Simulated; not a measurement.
A relaxation computed with an electronic-structure code, from input to last step.

```yaml
crystal:
  lattice:
    - [1.6198224176, 0.9352049089, 5.6592963473]
    - [-1.6198224176, 0.9352049089, 5.6592963473]
    - [0.0, -1.8704098177, 5.6592963473]
  atoms:
    - { symbol: Sc, position: [0.5, 0.5, 0.5] }
    - { symbol: Cu, position: [0.0, 0.0, 0.0] }
    - { symbol: O, position: [0.1070408094, 0.1070408094, 0.1070408094] }
    - { symbol: O, position: [0.8929591906, 0.8929591906, 0.8929591906] }
basis:
  ecutwfc: 420
kpoints:
  mp_grid: { grid: [12, 12, 12] }
hamiltonian:
  xc: lda
scf:
  occupations: { method: gaussian, width: 0.02 }
output:
  forces: true
  stress: true
  eigenvalues: true
relax:
  adjacent_minimum: "off"
  f_tol: 0.01
  max_steps: 30
  cell: { stress_tol: 0.1, fix: [volume] }
```

```bash
dft run input.yaml --threads 1 --pin off --max-ram 2560MiB --backend cpu --events-out ev --progress --plain --runs-dir out
```

The calculation used an electronic-structure code, DFT LDA, scalar-relativistic, plane waves, PAW.

The volume is held at 1.06 times that of the relaxed cell.

Of 5 frames 4 are shown, positions in Å and forces in eV/Å; the SCF threshold varies from step to step. Steps run on the plane waves of an earlier cell, with a Pulay correction in the pressure. The basis is chosen afresh for the last frame, the zero of the energies, and at times for earlier ones too; energy and pressure can step there, also at an unchanged geometry. Where two frames share a geometry here, they differ by under 2 meV/atom and 0.3 GPa.

```xyz
4
Lattice="1.6198 0.9352 5.6593 -1.6198 0.9352 5.6593 0.0000 -1.8704 5.6593" Properties=species:S:1:pos:R:3:forces:R:3 pbc="T T T" step=1 free_energy_over_end_meV_per_atom=0.55 pressure_GPa=-8.38
Sc    0.0000    0.0000    8.4889    0.0000    0.0000    0.0000
Cu    0.0000    0.0000    0.0000    0.0000    0.0000    0.0000
O     0.0000    0.0000    1.8173    0.0000    0.0000    0.0084
O     0.0000    0.0000   15.1606    0.0000    0.0000   -0.0084
4
Lattice="1.6249 0.9381 5.6242 -1.6249 0.9381 5.6242 0.0000 -1.8762 5.6242" Properties=species:S:1:pos:R:3:forces:R:3 pbc="T T T" step=2 free_energy_over_end_meV_per_atom=0.14 pressure_GPa=-7.98
Sc    0.0000    0.0000    8.4364    0.0000    0.0000    0.0000
Cu    0.0000    0.0000    0.0000    0.0000    0.0000    0.0000
O     0.0000    0.0000    1.8148    0.0000    0.0000   -0.0981
O     0.0000    0.0000   15.0579    0.0000    0.0000    0.0981
4
Lattice="1.6247 0.9380 5.6251 -1.6247 0.9380 5.6251 0.0000 -1.8761 5.6251" Properties=species:S:1:pos:R:3:forces:R:3 pbc="T T T" step=3 free_energy_over_end_meV_per_atom=0.06 pressure_GPa=-7.99
Sc    0.0000    0.0000    8.4377    0.0000    0.0000    0.0000
Cu    0.0000    0.0000    0.0000    0.0000    0.0000    0.0000
O     0.0000    0.0000    1.8126    0.0000    0.0000   -0.0338
O     0.0000    0.0000   15.0628    0.0000    0.0000    0.0338
4
Lattice="1.6250 0.9382 5.6229 -1.6250 0.9382 5.6229 0.0000 -1.8764 5.6229" Properties=species:S:1:pos:R:3:forces:R:3 pbc="T T T" step=5 free_energy_over_end_meV_per_atom=0.00 pressure_GPa=-7.96
Sc    0.0000    0.0000    8.4344    0.0000    0.0000    0.0000
Cu    0.0000    0.0000    0.0000    0.0000    0.0000    0.0000
O     0.0000    0.0000    1.8109    0.0000    0.0000   -0.0003
O     0.0000    0.0000   15.0579    0.0000    0.0000    0.0003
```

It took 65 s on 1 thread of Arm Neoverse V1, with other jobs on the host, peak memory 0.49 GiB.